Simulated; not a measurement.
Crystal: HfN.

```
Hf N
1.0
     0.00000    2.25600    2.25600
     2.25600    0.00000    2.25600
     2.25600    2.25600    0.00000
Hf N
1 1
Direct
  0.00000 0.00000 0.00000
  0.50000 0.50000 0.50000
```

Base run:

| Item | Value |
| --- | --- |
| Program | unnamed code |
| Functional | r2SCAN |
| Potentials or basis | all-electron LAPW, scalar-relativistic |
| Cutoff | 344 eV (chosen from the basis error) |
| Basis error allowed | 0.001 eV/atom |
| k mesh | 10 × 10 × 10 |
| Occupations | fermi-dirac, width 0.05 eV |
| Spin | no spin polarisation |

Its results: pressure 2.6 GPa.

**Question.** The run is repeated on the same cell with these changes: functional from r2SCAN to PBEsol. What comes out?

**Answer.** Pressure -1.9 GPa.

Two timed runs behind this (inputs of 2 atoms) needed 15 s of wall time each, on one thread of AMD EPYC 7R13 (Zen 3) or Intel Xeon Platinum 8488C (Sapphire Rapids). The hosts were shared, so the times are rough. The program was a development build.
